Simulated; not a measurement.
## How much do the gradients of LuVO₄ depend on the method?

Cell: a COD entry (the cell was measured well above room temperature), its atoms then relaxed with PBE in this cell.

```cif
data_LuVO4
_symmetry_space_group_name_H-M 'I4_1/amd:1'
_symmetry_Int_Tables_number 141
_cell_length_a 7.0265
_cell_length_b 7.0265
_cell_length_c 6.2423
_cell_angle_alpha 90.000
_cell_angle_beta 90.000
_cell_angle_gamma 90.000
loop_
_atom_site_label
_atom_site_type_symbol
_atom_site_symmetry_multiplicity
_atom_site_Wyckoff_symbol
_atom_site_fract_x
_atom_site_fract_y
_atom_site_fract_z
Lu Lu 4 a 0.0000 0.5000 0.2500
V V 4 b 0.0000 0.0000 0.5000
O O 16 h 0.0000 0.1876 0.3247
```

One atom of each set is listed; the run and its k-mesh use a cell of 12 atoms with edges of 5.87, 5.87, 5.87 Å.

First run. Method: Kohn–Sham DFT, PBE, plane waves and PAW, scalar-relativistic, 420 eV cutoff, Γ-centred 5×5×5 k-points, Fermi–Dirac smearing 0.02 eV.

| site | V_zz (10²¹ V/m²) | η |
| --- | --- | --- |
| Lu | 14.23 | 0.00 |
| V | -3.39 | 0.00 |
| O | -1.99 | 0.86 |

Second run. The same atoms and settings, except that the functional is r2SCAN and the cutoff is 500 eV.

Problem. What does the second run give?

Solution. 

```csv
site,V_zz,η,change of V_zz
Lu,14.38,0.00,+0.15
V,-3.51,0.00,-0.12
O,2.09,0.90,–
```

The largest change of V_zz along a kept axis is on Lu, from 14.23 to 14.38. In per cent, |V_zz| changes by +1 on Lu, +4 on V (all sites that start above 0.5, bar those whose gradient vanishes or changes sign or whose main axis turns by over 40°). On O the largest principal value lies along another axis in the second run, so the two V_zz can't be compared directly.

Without spin–orbit coupling the gradients at and beside Lu can be off by some per cent, at some sites by more.
For the second run: The largest force is 0.3 eV/Å, so the atoms aren't at the calculated equilibrium and relaxing them would move these values.

Timing: of two timed runs behind this (inputs of 12 atoms), the shorter needed 42 s of wall time and the longer 79 s, on one thread of Arm Neoverse V2. Launch command: `dft run input.yaml --threads 1 --pin off --max-ram 2560MiB --backend cpu --events-out ev --progress --plain --runs-dir out`. The hosts were shared, so the times are rough. The program was a development build.
